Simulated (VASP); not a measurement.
Runs of VASP 6.6.1 on TlCl. All rows change the cell; the cell of one of them follows. The structure is tetragonal, space group P4/mmm (No. 123). Conventional cell: a = 3.834 Å, b = 3.834 Å, c = 3.604 Å, α = 90.00°, β = 90.00°, γ = 90.00°. Tl (site symmetry 4/mmm) is surrounded by 8 Cl at 3.26 Å and 2 Tl at 3.60 Å. Around Cl (site symmetry 4/mmm) lie 8 Tl at 3.26 Å and 2 Cl at 3.60 Å. 

```csv
cell,gap on the mesh (eV),pressure (GPa)
"strain -0.0600 x Voigt [1, 0, 0, 0, 0, 0], atoms carried along",(b),1.7
"strain -0.0150 x Voigt [1, 0, 0, 0, 0, 0], atoms carried along",1.97,0.4
"strain -0.0300 x Voigt [1, 0, 0, 0, 0, 0], atoms carried along",(a),0.7
"strain +0.0300 x Voigt [1, 0, 0, 0, 0, 0], atoms carried along",2.06,2.2
```

Alike in all rows: task single point; level PBE+D3(BJ); potentials or basis VASP PAW PBE potentials, release 64 (Tl_d, Cl); no spin polarisation; k mesh 8 × 8 × 8; cutoff (eV) 520; smearing gaussian 0.05 eV.

**Question.** Estimate the missing entries.

**Answer.** (a) 1.86; (b) 1.63.

Caveats: spin-orbit coupling is left out, which as a rule narrows the gap of such compounds by several tenths of an eV.

A k mesh can miss the band edges, and the runs leave out spin-orbit coupling on Tl.

Cost: 4 timed runs behind this (PBE+D3(BJ) single point; inputs of 2 atoms) took 24 to 31 s of wall time each, on one MPI rank of AMD EPYC 9R45 (Zen 5). Launch command: `mpirun -np 1 vasp_std > vasp.out`. The hosts were shared with other jobs, which can slow a run.
